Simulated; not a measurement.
# MoIr: properties at the relaxed cell

One table from this session's results is given with a row withheld; the runs are named, their logs left out.

Computed with an electronic-structure code (DFT PBE, scalar-relativistic, plane waves, PAW, unless a step's input says otherwise).

1 further run of the same task is left out (set aside as unsound or not needed).

## The system as given

It takes space group Pmma (No. 51, orthorhombic). The conventional cell has a = 4.456 Å, b = 2.773 Å, c = 4.843 Å, α = 90.00°, β = 90.00°, γ = 90.00°. Around Mo (site symmetry mm2) lie 8 Ir at 2.73 to 2.81 Å and 4 Mo at 2.77 Å. Around Ir (site symmetry mm2) lie 8 Mo at 2.73 to 2.81 Å and 4 Ir at 2.77 to 2.80 Å.

Structure file:

```xyz
4
Lattice="4.4558 0.0000 0.0000 0.0000 2.7734 0.0000 0.0000 0.0000 4.8430" Properties=species:S:1:pos:R:3 pbc="T T T"
Mo    1.1139    0.0000    0.8258
Mo    3.3418    0.0000    4.0171
Ir    1.1139    1.3867    3.2712
Ir    3.3418    1.3867    1.5717
```

It is the result of an earlier relaxation at this level (volume 14.96 Å³/atom; gap on the mesh: none (metal)).

Set-up of the first run:

input.yaml reads:

```yaml
crystal:
  lattice:
    - [4.4557597346, 0.0, 0.0]
    - [0.0, 2.7733909977, 0.0]
    - [0.0, 0.0, 4.8429628542]
  atoms:
    - { symbol: Mo, position: [0.25, 0.0, 0.1705233369] }
    - { symbol: Mo, position: [0.75, 0.0, 0.8294766631] }
    - { symbol: Ir, position: [0.25, 0.5, 0.6754605249] }
    - { symbol: Ir, position: [0.75, 0.5, 0.3245394751] }
basis:
  ecutwfc: 420
kpoints:
  mp_grid: { grid: [10, 16, 10] }
  band_path:
    path:
      - [[0.0, 0.0, 0.0], [0.5, 0.0, 0.0], [0.5, 0.5, 0.0], [0.0, 0.5, 0.0], [0.0, 0.0, 0.0], [0.0, 0.0, 0.5], [0.5, 0.0, 0.5], [0.5, 0.5, 0.5], [0.0, 0.5, 0.5], [0.0, 0.0, 0.5]]
      - [[0.5, 0.0, 0.0], [0.5, 0.0, 0.5]]
      - [[0.0, 0.5, 0.0], [0.0, 0.5, 0.5]]
      - [[0.5, 0.5, 0.0], [0.5, 0.5, 0.5]]
    npoints: 14
hamiltonian:
  xc: pbe
scf:
  occupations: { method: gaussian, width: 0.1 }
output:
  forces: true
  stress: true
  eigenvalues: true
  populations: true
  dos: { projected: true, de: 0.02, nscf_kmesh: { grid: [15, 24, 15] } }
  bader: true
```

Among the steps run: Bands, states and charges; Level of theory: r2SCAN; Level of theory: PBE with spin-orbit coupling; Level of theory: LDA.

One of the session's tables, all rows but one given; the rest of the session is left out.

```
                       level  pressure (GPa)
                         PBE             0.0
                      r2SCAN            -5.1
PBE with spin-orbit coupling             0.1
                         LDA               ?
```

Q: Estimate the row for LDA from the others.

As computed: pressure (GPa): -14.7. In the column «pressure (GPa)» it is the lowest.

All at the geometry relaxed with the first.

Wall times with 4 atoms in the input, where recorded: LDA single point, 1.9 min; r2SCAN single point, 3.7 min; PBE single point, 5.8 min; PBE single point with spin-orbit coupling, 6.8 min; PBE cell relaxation, 8.7 min. They ran on one thread of Intel Xeon at 2.5 GHz (Skylake/Cascade Lake), where recorded. Launch command of the longest: `dft run input.yaml --threads 1 --pin off --max-ram 2560MiB --backend cpu --events-out ev --progress --plain --runs-dir out`. Each time covers all that its run computed. Some hosts were shared, and the program was a development build.
